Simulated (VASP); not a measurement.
The system is TiSe2.

```
Se Ti
1.0
     3.53600    0.00000    0.00000
    -1.76800    3.06227    0.00000
     0.00000    0.00000    6.00400
Se Ti
2 1
Direct
  0.66667 0.33333 0.74480
  0.33333 0.66667 0.25520
  0.00000 0.00000 0.00000
```

| Quantity | Value |
| --- | --- |
| Program | VASP 6.6.1 |
| Task | relaxation of cell and atoms |
| Functional | RPBE |
| Dispersion | D3 |
| Potentials or basis | VASP PAW PBE potentials, release 64 (Se, Ti_sv) |
| Cutoff | 600 eV |
| k mesh | 9 × 9 × 5 |
| Occupations | fermi-dirac, width 0.05 eV |
| Spin | no spin polarisation |

At the start: pressure 1.7 GPa; volume 21.67 Å³/atom.

Q: Where does the relaxation end?

A: Over 10 steps the energy falls by 2.3 meV/atom and the volume is 22.23 Å³/atom (+2.6 %); space group P-3m1 (No. 164, to 0.05 Å).

Step by step:
```
step  energy change (eV)  largest force (eV/Å)  pressure (GPa)  volume (Å³)
   1              0.0000                0.1762            1.70        65.01
   2              0.0000                0.2562           -1.43        67.20
   3             -0.0062                0.0437            0.00        66.09
   4             -0.0062                0.0373            0.08        66.05
   5             -0.0064                0.0290            0.13        66.13
   6             -0.0066                0.0019            0.10        66.34
   7             -0.0067                0.0098            0.00        66.46
   8             -0.0068                0.0225           -0.11        66.60
   9             -0.0068                0.0185           -0.11        66.62
  10             -0.0070                0.0092           -0.03        66.69
```

Final structure:
```yaml
crystal:
  lattice:
    - [3.55771, 0.00000, 0.00000]
    - [-1.77886, 3.08107, 0.00000]
    - [0.00000, 0.00000, 6.08402]
  atoms:
    - { symbol: Se, position: [0.66667, 0.33333, 0.74626] }
    - { symbol: Se, position: [0.33333, 0.66667, 0.25374] }
    - { symbol: Ti, position: [0.00000, 0.00000, 0.00000] }
```

Caveat: the PAW data sets were made with another functional, which shifts forces and pressure a little.

Time and hardware: the RPBE+D3 cell relaxation behind this (3 atoms in its input) took 4.5 min (wall time) on one MPI rank of Intel Xeon 6975P-C (Granite Rapids). Launch command: `mpirun -np 1 vasp_std > vasp.out`. The host was shared, so the time is rough.
